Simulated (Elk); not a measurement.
# Se (P3_221) in Elk: tuning threads

Aim: find the choice of threads that runs Se fastest, at PBE. This setting moves, with any that are tied to it; all else stays.

Everything below comes from runs of Elk 11.2.3 (patched build). Logs are shortened: lines on timing, memory, paths and dates and some standing lists are left out, and cuts for length are marked.

## (1) The structure

Symmetry: P3_221, No. 154, trigonal system. The conventional cell has a = 4.355 Å, b = 4.355 Å, c = 4.949 Å, α = 90.00°, β = 90.00°, γ = 120.00°. Around Se (site symmetry 2) lie 2 Se at 2.32 Å.

## (2) With threads 56

elk.in reads:

```
tasks
  0

xctype
  20

rgkmax
  8.0

gmaxvr
  14.0

lmaxapw
  10

lmaxo
  10

nrmtscf
  1.5

nempty
  8

epspot
  1e-06

epsengy
  1e-05

maxscl
  120

stype
  3

swidth
  0.001837466

tforce
  .true.

sppath
  './'

avec
  8.23007852619 0.00000000000 0.00000000000
  -4.11503926309 7.12745707882 0.00000000000
  0.00000000000 0.00000000000 9.35310496753

atoms
  1
  'Se.in'
  3
  0.7830000000 0.7830000000 0.5000000000   0.000 0.000 0.000
  0.0000000000 0.2170000000 0.8333333333   0.000 0.000 0.000
  0.2170000000 0.0000000000 0.1666666667   0.000 0.000 0.000

ngridk
  7 7 6
```

Se.in reads:

```
 'Se'                                       : spsymb
 'selenium'                                 : spname
  -34.0000                                  : spzn
   143935.2749                              : spmass
  0.342997E-06    2.1000    37.1314    500    : rminsp, rmt, rmaxsp, nrmt
  12                                        : nstsp
   1   0   1   2.00000  T                   : nsp, lsp, ksp, occsp, spcore
   2   0   1   2.00000  T
   2   1   1   2.00000  T
   2   1   2   4.00000  T
   3   0   1   2.00000  T
   3   1   1   2.00000  T
   3   1   2   4.00000  T
   3   2   2   4.00000  F
   3   2   3   6.00000  F
   4   0   1   2.00000  F
   4   1   1   2.00000  F
   4   1   2   2.00000  F
   1                                        : apword
    0.1500   0  F                           : apwe0, apwdm, apwve
   0                                        : nlx
   5                                        : nlorb
   0   2                                    : lorbl, lorbord
    0.1500   0  F                           : lorbe0, lorbdm, lorbve
    0.1500   1  F
   1   2                                    : lorbl, lorbord
    0.1500   0  F                           : lorbe0, lorbdm, lorbve
    0.1500   1  F
   2   2                                    : lorbl, lorbord
    0.1500   0  F                           : lorbe0, lorbdm, lorbve
    0.1500   1  F
   2   2                                    : lorbl, lorbord
    0.1500   0  F                           : lorbe0, lorbdm, lorbve
   -1.9444   0  T
   0   2                                    : lorbl, lorbord
    0.1500   0  F                           : lorbe0, lorbdm, lorbve
   -0.6402   0  T
```

Potentials or basis: APW+lo.

The run is started by

```
$ OMP_NUM_THREADS=56 elk
```

Wall time 27 s (56 threads of Arm Neoverse N1, host not shared); peak memory 1.8 GiB.

It converged, with:

```yaml
Free_energy: -198390.1164 eV
Largest_force: 1.196 eV/Å
Band_gap_on_the_k_mesh: 1.16 eV, indirect (least direct gap 1.38 eV)
```

## (3) With threads 32

elk.in is that of step 2.

Se.in is that of step 2.

Potentials or basis: APW+lo.

The run is started by

```
$ OMP_NUM_THREADS=32 elk
```

Wall time 26 s (32 threads of Arm Neoverse N1, host not shared); peak memory 1.1 GiB.

The run converged. Its results:

```
Free energy            : -198390.1164 eV
Largest force          : 1.196 eV/Å
Band gap on the k mesh : 1.16 eV, indirect (least direct gap 1.38 eV)
```

## (4) With threads 16

elk.in is that of step 3.

Se.in is that of step 3.

The run is started by

```
$ OMP_NUM_THREADS=16 elk
```

Wall time 45 s (16 threads of Arm Neoverse N1, host not shared); peak memory 0.63 GiB.

It converged, with:

* Free energy: -198390.1164 eV
* Largest force: 1.196 eV/Å
* Band gap on the k mesh: 1.16 eV, indirect (least direct gap 1.38 eV)

## (5) With threads 8

elk.in is that of step 4.

Se.in is that of step 4.

The run is started by

```
$ OMP_NUM_THREADS=8 elk
```

It took 84 s on 8 threads of Arm Neoverse N1, host not shared; peak memory 0.39 GiB.

Results (log left out):

- Free energy: -198390.1164 eV
- Largest force: 1.196 eV/Å
- Band gap on the k mesh: 1.16 eV, indirect (least direct gap 1.38 eV)

## (6) With threads 4

elk.in is that of step 5.

Se.in is that of step 5.

Potentials or basis: APW+lo.

The run is started by

```
$ OMP_NUM_THREADS=4 elk
```

It took 2.6 min on 4 threads of Arm Neoverse N1, host not shared; peak memory 0.28 GiB.

The run converged. Its results:

* Free energy: -198390.1164 eV
* Largest force: 1.196 eV/Å
* Band gap on the k mesh: 1.16 eV, indirect (least direct gap 1.38 eV)

## (7) With threads 2

elk.in is that of step 6.

Se.in is that of step 6.

Potentials or basis: APW+lo.

The run is started by

```
$ OMP_NUM_THREADS=2 elk
```

INFO.OUT:

```text
┌─────────────────────────┐
│ Elk code version 11.2.3 │
└─────────────────────────┘

All units are atomic (Hartree, Bohr, etc.)

┌─────────────────────────────────────────────────┐
│ Ground-state run starting from atomic densities │
└─────────────────────────────────────────────────┘

Lattice vectors :
   8.230078526       0.000000000       0.000000000
  -4.115039263       7.127457079       0.000000000
   0.000000000       0.000000000       9.353104968

Reciprocal lattice vectors :
  0.7634417202      0.4407732827      -0.000000000
   0.000000000      0.8815465653       0.000000000
   0.000000000      -0.000000000      0.6717753440

Unit cell volume      :    548.6487550
Brillouin zone volume :   0.4521111388

Muffin-tin inner radius fraction :   0.1000000000E-01

Nuclei treated as point charges

Species : 1 (Se)
 parameters loaded from : Se.in
 name : selenium
 nuclear charge    :   -34.00000000
 electronic charge :    34.00000000
 atomic mass :    143935.2749
 muffin-tin radius :    2.100000000
 number of radial points in muffin-tin :    749
 inner part over the whole radius :   0.9967749743E-02
 number on inner part of muffin-tin    :    534
 approximate nuclear radius :   0.7785908700E-04
 number of mesh points to nuclear radius :    273
 atomic positions (lattice), magnetic fields (Cartesian) :
  1 :   0.00000000  0.00000000  0.00000000    0.00000000  0.00000000  0.00000000
  2 :   0.21700000  0.43400000  0.33333333    0.00000000  0.00000000  0.00000000
  3 :   0.43400000  0.21700000  0.66666667    0.00000000  0.00000000  0.00000000

[... 169 lines left out ...]
 nuclear-nuclear             :     -821.52306009566
 electron-nuclear            :     -16005.961179321
 Madelung                    :     -8818.3875140282
 xc potential                :     -343.72122920758
 exchange                    :     -259.10110963569
 correlation                 :     -5.0141241460827
 electron entropic           :    -0.19645321920523E-07
 total energy                :     -7290.7023033060
[... 9 lines left out ...]
Charges :
 core                        :    54.00000000
 valence                     :    48.00000000
 interstitial                :    7.383878483
 muffin-tins (core leakage)
  species : 1 (Se)
   atom 1                    :    31.53870717     (  0.4122328707E-03)
   atom 2                    :    31.53870717     (  0.4122328707E-03)
   atom 3                    :    31.53870717     (  0.4122328707E-03)
 total in muffin-tins        :    94.61612152
 total calculated charge     :    101.9987623
 total charge                :    102.0000000
 error                       :   0.1237674343E-02

RMS change in Kohn-Sham potential (target) :   0.6990631196E-08 (  0.1000000000E-05)
Absolute change in total energy (target)   :   0.4764690857E-05 (  0.1000000000E-04)

Convergence targets achieved

┌──────────────────┐
│ Loop number : 16 │
└──────────────────┘

Energies :
 Fermi                       :     0.17787455457381
 sum of occupied eigenvalues :     -4225.2356251635
 electron kinetic            :      7465.1152847860
 core electron kinetic       :      6839.9181114663
 Coulomb                     :     -14491.702354324
 Coulomb potential           :     -11346.629680616
 nuclear-nuclear             :     -821.52306009566
 electron-nuclear            :     -16005.961179311
 Madelung                    :     -8818.3875140159
 xc potential                :     -343.72122933342
 exchange                    :     -259.10110963922
 correlation                 :     -5.0141241460725
 electron entropic           :    -0.19645318261042E-07
 total energy                :     -7290.7023033429
[... 9 lines left out ...]
Charges :
 core                        :    54.00000000
 valence                     :    48.00000000
 interstitial                :    7.383878465
 muffin-tins (core leakage)
  species : 1 (Se)
   atom 1                    :    31.53870718     (  0.4122328701E-03)
   atom 2                    :    31.53870718     (  0.4122328701E-03)
   atom 3                    :    31.53870718     (  0.4122328701E-03)
 total in muffin-tins        :    94.61612153
 total calculated charge     :    101.9987623
 total charge                :    102.0000000
 error                       :   0.1237674341E-02

┌──────────────────────────────┐
│ Self-consistent loop stopped │
└──────────────────────────────┘

Warning : core states of species 1 leak from the muffin-tin :   0.4122328701E-03

Wrote STATE.OUT

Warning : forces can be off the total's slope at a low rgkmax or by a GGA

Forces :
 species :    1 (Se)
  atom :    1
   Hellmann-Feynman          :    -0.60372116   -1.04567572    0.00000000
   IBS                       :     0.59208709    1.02552492    0.00000000
   total force               :    -0.01163407   -0.02015080    0.00000000
   total magnitude           :     0.02326814
  atom :    2
   Hellmann-Feynman          :    -0.60372116    1.04567572    0.00000000
   IBS                       :     0.59208709   -1.02552492    0.00000000
   total force               :    -0.01163407    0.02015080    0.00000000
   total magnitude           :     0.02326814
  atom :    3
   Hellmann-Feynman          :     1.20744232    0.00000000   -0.00000000
   IBS                       :    -1.18417418   -0.00000000    0.00000000
   total force               :     0.02326814    0.00000000    0.00000000
   total magnitude           :     0.02326814
```

stdout:

```text
┌─────────────────────────────────┐
│ Elk code version 11.2.3 started │
└─────────────────────────────────┘

Info(readinput): the functional depends on the density's gradient
 twice the muffin-tin radial points are taken where nrmtscf is not given

┌──────────────────┐
│ Current task : 0 │
└──────────────────┘

Info(findsymcrys): atomic basis shift (lattice) :
  0.2170000000      0.2170000000      0.5000000000
See GEOMETRY.OUT for new atomic positions

┌──────────────────┐
│ Elk code stopped │
└──────────────────┘
```

Wall time 5.1 min (2 threads of Arm Neoverse N1, host not shared); peak memory 0.21 GiB.

Results:

| Quantity | Value |
| --- | --- |
| Free energy | -198390.1164 eV |
| Largest force | 1.196 eV/Å |
| Band gap on the k mesh | 1.16 eV, indirect (least direct gap 1.38 eV) |

## (8) With threads 1

elk.in is that of step 7.

Se.in is that of step 7.

The run is started by

```
$ OMP_NUM_THREADS=1 elk
```

Run time: 6.6 min. Hardware: 1 thread of Arm Neoverse N1, host not shared.

The run was cut off at its time limit.

## (9) Summary

| threads | energy less the last converged row (meV/atom) | SCF cycles | wall time (s) | peak memory (GiB) |
| --- | --- | --- | --- | --- |
| 56 | 0.00 | 16 | 27 | 1.8 |
| 32 | 0.00 | 16 | 26 | 1.1 |
| 16 | 0.00 | 16 | 45 | 0.63 |
| 8 | 0.00 | 16 | 84 | 0.39 |
| 4 | 0.00 | 16 | 160 | 0.28 |
| 2 | 0.00 | 16 | 310 | 0.21 |
| 1 | timed out after 400 s | - | - | - |

Fastest here: 32 (26 s), level within noise with 56; slowest of those that converged: 2 (310 s). These are single runs, one after another on one machine, so differences under about a fifth mean little.

Caveats: an odd mesh through Γ misses points on the zone boundary, where band edges often lie; forces of over 1 eV/Å show positions far from the minimum, so gaps and moduli don't describe the material at rest; forces at this basis size can be off by some per cent; some core charge leaks from the spheres.
